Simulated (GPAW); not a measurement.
TlCl:

```
Tl Cl
1.0
     3.83400    0.00000    0.00000
     0.00000    3.83400    0.00000
     0.00000    0.00000    3.83400
Tl Cl
1 1
Direct
  0.00000 0.00000 0.00000
  0.50000 0.50000 0.50000
```

Base run:

```yaml
Program: GPAW 26.7.0
Functional: LDA
Potentials_or_basis: the program's PAW data sets (release 1.2.1) made for this functional
Cutoff: 600 eV
Basis: pw
k_mesh: 7 × 7 × 7
Occupations: fermi-dirac, width 0.05 eV
Spin: no spin polarisation
```

Its results: pressure -3.3 GPa.

Problem. The run is repeated on the same cell with these changes: functional from LDA to RPBE. What comes out?

Solution. Pressure 3.4 GPa.

RPBE binds less tightly than LDA, so the same cell stands under more pressure.

Time and hardware: of two timed runs behind this (inputs of 2 atoms), the shorter took 74 s of wall time and the longer 79 s, on one thread of Intel Xeon at 2.7 GHz. The hosts were shared with other jobs, which can slow a run.
